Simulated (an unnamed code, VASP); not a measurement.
GaSb in VASP and in the unnamed code

The input INCAR:

```
SYSTEM = GaSb
PREC     = Accurate       ! precision mode
ENCUT    = 600            ! plane-wave cutoff, eV
EDIFF    = 1E-6           ! SCF threshold, eV
ISMEAR   = 0              ! smearing method
SIGMA    = 0.1            ! smearing width, eV
LREAL    = .FALSE.        ! projectors in reciprocal space
LASPH    = .TRUE.         ! aspherical terms in the spheres
NELM     = 80             ! most SCF steps
ALGO     = Normal         ! electronic algorithm
ISIF     = 3              ! what is computed and relaxed
LWAVE    = .FALSE.        ! write WAVECAR
LCHARG   = .FALSE.        ! write CHGCAR
GGA      = PE             ! functional
IBRION   = 2              ! ionic algorithm
NSW      = 80             ! ionic steps
EDIFFG   = -0.05          ! ionic threshold
```

Contents of KPOINTS:

```
regular mesh
0
G
  6 6 6
  0 0 0
```

Contents of POSCAR:

```
GaSb
1.0
    0.0000000000      2.7705072981      2.7705072981
    2.7705072981      0.0000000000      2.7705072981
    2.7705072981      2.7705072981      0.0000000000
Ga Sb
1 1
Direct
    0.0000000000      0.0000000000      0.0000000000
    0.7500000000      0.7500000000      0.7500000000
```

Input for the unnamed code:

```yaml
crystal:
  lattice:
    - [0.0, 2.7705072981, 2.7705072981]
    - [2.7705072981, 0.0, 2.7705072981]
    - [2.7705072981, 2.7705072981, 0.0]
  atoms:
    - { symbol: Ga, position: [0.0, 0.0, 0.0] }
    - { symbol: Sb, position: [0.75, 0.75, 0.75] }
basis:
  ecutwfc: 420
kpoints:
  mp_grid: { grid: [6, 6, 6] }
hamiltonian:
  xc: pbe
scf:
  occupations: { method: gaussian, width: 0.1 }
output:
  forces: true
  stress: true
  eigenvalues: true
relax:
  adjacent_minimum: "off"
  f_tol: 0.05
  max_steps: 60
  cell: { stress_tol: 0.5 }
```

Alike in both runs: task relaxation of cell and atoms; functional PBE; k mesh 6 × 6 × 6; occupations gaussian, width 0.1 eV; no spin polarisation.

```csv
,VASP,unnamed code
version,VASP 6.6.1,unnamed code
potentials or method,"VASP PAW PBE potentials, release 64 (Ga_d, Sb)","scalar-relativistic, plane waves, PAW"
plane-wave cutoff (eV),600,420
valence electrons in the cell,18,28
```

```tsv
	VASP	unnamed code	unnamed code less VASP
gap on the k mesh at the Fermi level, each at its own relaxed structure (eV)	none	none	-
relaxed volume (Å³/atom)	30.03	29.97	-0.063
relaxed cell length with the largest relative difference (Å)	4.396	4.393	-0.0031
energy change over the relaxation (meV/atom)	-689	-683	+6.4
```

A gap of «none» marks a metal or a gap that the smearing closes. The two sets of potentials don't hold the same shells in valence.

Caveats: the volume moved by over 15 % (VASP). The runs have no spin-orbit coupling, so splittings on Sb are missing.

Time and hardware:

|  | VASP | unnamed code |
| --- | --- | --- |
| wall time | not given | 21 s |
| run on | 1 core | 1 thread |
| processor | Intel Xeon 8259CL | Intel Xeon Platinum 8259CL (Skylake/Cascade Lake) |
| launch command | `mpirun -np 1 vasp_std > vasp.out` | `dft run input.yaml --threads 1 --pin off --max-ram 2560MiB --backend cpu --events-out ev --progress --plain --runs-dir out` |

Each run was timed once on a shared host, so it is rough. The unnamed code's time covers its whole relaxation, of 7 steps. The unnamed code was a development build. These times show the scale of the cost.
